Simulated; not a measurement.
MnRh: strain energy, fitted

MnRh, Pm-3m, a = 2.988 Å. The structure is a COD entry; whether it is the stable form wasn't checked. The program: PBEsol, PAW, 420 eV, Γ-centred 18×18×18 mesh on 2 atoms, Gaussian smearing 0.10 eV; collinear spin, largest moment 3.4 μB. Series: biaxial strain in the a-b plane, c and atoms relaxed; x is the strain in per cent. y is the free energy over the unstrained cell, V0 = 13.334 Å³/atom.

```
x (%) y (meV/atom)
 -6.0         55.47
 -4.0             ?
 -2.0          9.32
  0.0          0.00
  2.0          8.94
  4.0         34.17
  6.0         74.52
```

Problem. Fit y = c2 x² + c3 x³ to the other rows, turn c2 into a modulus, and predict the missing energy.

Solution. Least squares on the rows shown. y = 1.8239 x² + 0.045429 x³. In eV per unit strain² c2 is 18.24; M is the biaxial modulus (E = M V0 ε²): 18.24 × 160.2 / (13.334) = 219 GPa. With a term in x⁴ added, the coefficient of x² becomes 2.149, 18 % more, which shows how far this figure hangs on the form. At x = -4.0 the fit asked for gives 26.27 meV/atom. The run gave 35.55 meV/atom, so the fit is 9.28 meV/atom too low, 12 % of the span of the series, against an rms of 1.60 meV/atom on the fitted rows. With a term in x⁴ added, a fit to the same known rows predicts 29.14 meV/atom, which recovers part of the miss; the known rows don't hold the rest. The records add, with no proof that it causes the miss: the moment goes from 3.59 to 3.91 μB between the run one row up and this one.

Only parallel moments were tried here. The moments are parallel here; the real alloy orders antiferromagnetically, with another cell and stiffness.

Wall-clock times with 2 atoms in the input, where recorded: PBEsol single point, 26 s; PBEsol cell relaxation (6 runs), 3.8 to 6.2 min each. They ran on one thread of Arm Neoverse V1. Launch command: `dft run input.yaml --threads 1 --pin off --max-ram 2560MiB --backend cpu --events-out ev --progress --plain --runs-dir out`. The times give a sense of scale, and aren't a controlled comparison. The hosts were shared with other jobs. The program was a development build.
